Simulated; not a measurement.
**Does NaMgF3 in Pm-3m form from MgF2 and NaF?**

Plane-wave DFT with scalar-relativistic PAW potentials, cutoff 420 eV, Γ-centred meshes chosen by cell and gap, Gaussian smearing with energies taken to zero width. Every cell was relaxed (cell and atoms) in a run of its own, within the symmetry of its start. Functional: PBE.

The ternary relaxed to Pm-3m, 5 atoms in the computed cell, a = 3.955 Å; sites (symmetry × multiplicity) Na m-3m × 1, Mg m-3m × 1, F 4/mm.m × 3.

Total energies hold large constants for each element; a whole number of eV per atom of each element is taken off below, which cancels in a balanced reaction.

| compound | lowest structure computed | structures tried | V (Å³/atom) | gap on mesh (eV) | E (eV per formula unit, common shift removed) |
| --- | --- | --- | --- | --- | --- |
| NaMgF3 | Pm-3m | 1 | 12.37 | 5.92 | -14.9121 |
| MgF2 | P4_2/mnm | 7 | 11.38 | 6.84 | -9.5552 |
| NaF | Fm-3m | 4 | 12.98 | 6.09 | -5.4313 |

Q: Balance the reaction and work out its energy at 0 K.

A: The balance is MgF2 + NaF → NaMgF3. ΔE = 0.074 eV per formula unit, 14.9 meV/atom, and the volume changes by 2.9 %. This form of the ternary lies above these binaries, so at 0 K it is at best metastable, by at least this much: a few tens of meV per atom are within reach of entropy at synthesis temperatures (k_BT is 86 meV at 1000 K), though mixing entropy favours a disordered solid solution, not this ordered cell. Against the elements it is bound by 3.18 eV/atom, 214 times the size of this reaction energy: the binaries together are bound more strongly still, and stability is decided by the small difference. A lower form of a binary that wasn't tried would raise the value, and a lower form of the ternary would lower it.

Time and hardware: 6 timed runs behind this needed 0.55 to 22 s of wall time each (median 4.5 s), on 1 to 4 threads of Arm Neoverse V2 or Intel Xeon 6975P-C (Granite Rapids), where recorded. Launch command of the longest: `dft run input.yaml --threads 1 --pin off --max-ram 2560MiB --backend cpu --events-out ev --progress --plain --runs-dir out`. Some hosts were shared, so the times are rough. The program was a development build.
